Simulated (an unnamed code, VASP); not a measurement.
# TiB in VASP and in the unnamed code

The input INCAR:

```
PREC = Accurate ; ENCUT = 600
EDIFF = 1E-6 ; ISMEAR = 0
SIGMA = 0.1 ; LREAL = False
LASPH = True ; NELM = 80
ALGO = Normal ; ISIF = 3
LWAVE = False ; LCHARG = False
GGA = PE ; IVDW = 12
IBRION = 2 ; NSW = 70
EDIFFG = -0.005
```

File KPOINTS:

```
regular mesh
0
Gamma
  14 14 14
```

File POSCAR:

```
TiB
1.0
    0.0000000000      2.4798190218      2.4798190218
    2.4798190218      0.0000000000      2.4798190218
    2.4798190218      2.4798190218      0.0000000000
Ti B
1 1
Direct
    0.7500000000      0.7500000000      0.7500000000
    0.0000000000      0.0000000000      0.0000000000
```

Input for the unnamed code:

```yaml
crystal:
  lattice:
    - [0.0, 2.4798190218, 2.4798190218]
    - [2.4798190218, 0.0, 2.4798190218]
    - [2.4798190218, 2.4798190218, 0.0]
  atoms:
    - { symbol: Ti, position: [0.75, 0.75, 0.75] }
    - { symbol: B, position: [0.0, 0.0, 0.0] }
basis:
  ecutwfc: 420
kpoints:
  mp_grid: { grid: [14, 14, 14] }
hamiltonian:
  xc: pbe
  dispersion: d3bj
scf:
  occupations: { method: gaussian, width: 0.1 }
output:
  forces: true
  stress: true
  eigenvalues: true
relax:
  adjacent_minimum: "off"
  f_tol: 0.005
  max_steps: 50
  cell: { stress_tol: 0.05 }
```

Alike in both runs: task relaxation of cell and atoms; functional PBE; dispersion D3(BJ); k mesh 14 × 14 × 14; occupations gaussian, width 0.1 eV; no spin polarisation.

|  | VASP | unnamed code |
| --- | --- | --- |
| version | VASP 6.6.1 | unnamed code |
| potentials or method | VASP PAW PBE potentials, release 64 (Ti_sv, B) | scalar-relativistic, plane waves, PAW |
| plane-wave cutoff (eV) | 600 | 420 |
| valence electrons in the cell | 15 | 15 |

The unnamed code gave:

| Property | Result |
| --- | --- |
| gap on the k mesh at the Fermi level, each at its own relaxed structure (eV) | none |
| relaxed volume (Å³/atom) | 14.73 |
| relaxed cell length with the largest relative difference (Å) | 3.466 |
| energy change over the relaxation (meV/atom) | -6 |

**Question.** Estimate VASP's values.

**Answer.** gap on the k mesh at the Fermi level, each at its own relaxed structure (eV): none; relaxed volume (Å³/atom): 14.74; relaxed cell length with the largest relative difference (Å): 3.467; energy change over the relaxation (meV/atom): -6.

A gap of «none» marks a metal or a gap that the smearing closes.

Caveats: pairwise dispersion overbinds metals, which lowers pressure and volume.

How long it took:

- unnamed code: 18 s of wall time on 1 thread (processor not recorded), started by `dft run input.yaml --threads 1 --pin off --max-ram 2560MiB --backend cpu --events-out ev --progress --plain --runs-dir out`.

Each run was timed once on a host shared with other jobs, which can slow it. The unnamed code's time covers its whole relaxation, of 4 steps. The unnamed code was a development build. These times show the scale of the cost.
